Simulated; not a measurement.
Write the native input for the program that does the following.

```
Task                : single point
Functional          : PBE
Potentials or basis : built-in PAW
Cutoff              : 420 eV (not typed: the program's choice for these potentials)
k mesh              : 8 × 8 × 8
Occupations         : gaussian, width 0.023 eV
Spin                : collinear spin, ferromagnetic start
Starting moments    : [1.0, 0.0] μB
```

YbS:

```
Yb S
1.0
     0.00000    2.83850    2.83850
     2.83850    0.00000    2.83850
     2.83850    2.83850    0.00000
Yb S
1 1
Direct
  0.50000 0.50000 0.50000
  0.00000 0.00000 0.00000
```

One way to write it, as run:

input.yaml

```yaml
crystal:
  lattice:
    - [0.0, 2.8385, 2.8385]
    - [2.8385, 0.0, 2.8385]
    - [2.8385, 2.8385, 0.0]
  atoms:
    - { symbol: Yb, position: [0.5, 0.5, 0.5], spin: 1.0 }
    - { symbol: S, position: [0.0, 0.0, 0.0] }
hamiltonian:
  xc: pbe
  pseudopotentials: { kind: paw }
magnetization:
  spin_polarized: true
kpoints:
  mp_grid: { grid: [8, 8, 8] }
scf:
  occupations: { method: gaussian, width: 0.023 }
output:
  forces: true
  stress: true
  eigenvalues: true
  write_density: true
  write_potential: true
  elf: true
  volumetric_format: npy
```

Potentials or basis: built-in PAW.

Launch:

```console
$ dft run input.yaml --threads 2 --pin off --max-ram 5632MiB --backend cpu --events-out ev --progress --plain --runs-dir out
```

It gave:

- Pressure: -2.8 GPa
- Band gap on the k mesh: none (metal or under the smearing width)
- Net moment: 0.00 μB per cell
- Absolute moment: 0.00 μB per cell

Caveat: spin-orbit coupling is left out, which moves the levels of the heavy elements; without U or exact exchange the f levels are misplaced, which can close gaps and shift moments and volumes; the starting moments weren't kept.

Run time: 3.7 s on 2 threads of Arm Neoverse V1 (shared host), peak memory 0.34 GiB.
